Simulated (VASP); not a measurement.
The system is AlP.

```
CELL_PARAMETERS angstrom
0.00000 2.72550 2.72550
2.72550 0.00000 2.72550
2.72550 2.72550 0.00000
ATOMIC_POSITIONS crystal
P 0.76511 0.74215 0.75938
Al 0.99312 0.01684 0.99233
```

The cell isn't the ideal one: atoms moved at random, drawn with an rms of 0.1 Å.

| Item | Value |
| --- | --- |
| Program | VASP 6.6.1 |
| Task | relaxation of the atoms |
| Functional | PBE |
| Dispersion | D3 |
| Potentials or basis | VASP PAW PBE potentials, release 64 (P, Al) |
| Cutoff | 500 eV |
| k mesh | 8 × 8 × 8 |
| Occupations | gaussian, width 0.1 eV |
| Spin | no spin polarisation |

At the start: pressure 1.6 GPa; volume 20.25 Å³/atom.

Q: Where does the relaxation end?

A: Over 7 steps the energy falls by 30.6 meV/atom; space group F-43m (No. 216, to 0.05 Å).

Step by step:
```
step  energy change (eV)  largest force (eV/Å)  pressure (GPa)
   1              0.0000                1.1313            1.65
   2             -0.0460                0.5604            1.33
   3             -0.0610                0.0786            1.23
   4             -0.0610                0.0786            1.23
   5             -0.0612                0.0349            1.23
   6             -0.0613                0.0181            1.23
   7             -0.0613                0.0060            1.23
```

Final structure:
```
P Al
1.0
     0.00000    2.72550    2.72550
     2.72550    0.00000    2.72550
     2.72550    2.72550    0.00000
P Al
1 1
Direct
  0.76511 0.74214 0.75938
  0.01521 0.99200 0.00947
```

The PBE+D3 relaxation behind this (2 atoms in its input) needed 2.6 min on one MPI rank of Intel Xeon Platinum 8488C (Sapphire Rapids). Launch command: `mpirun -np 1 vasp_std > vasp.out`. The host was shared with other jobs.
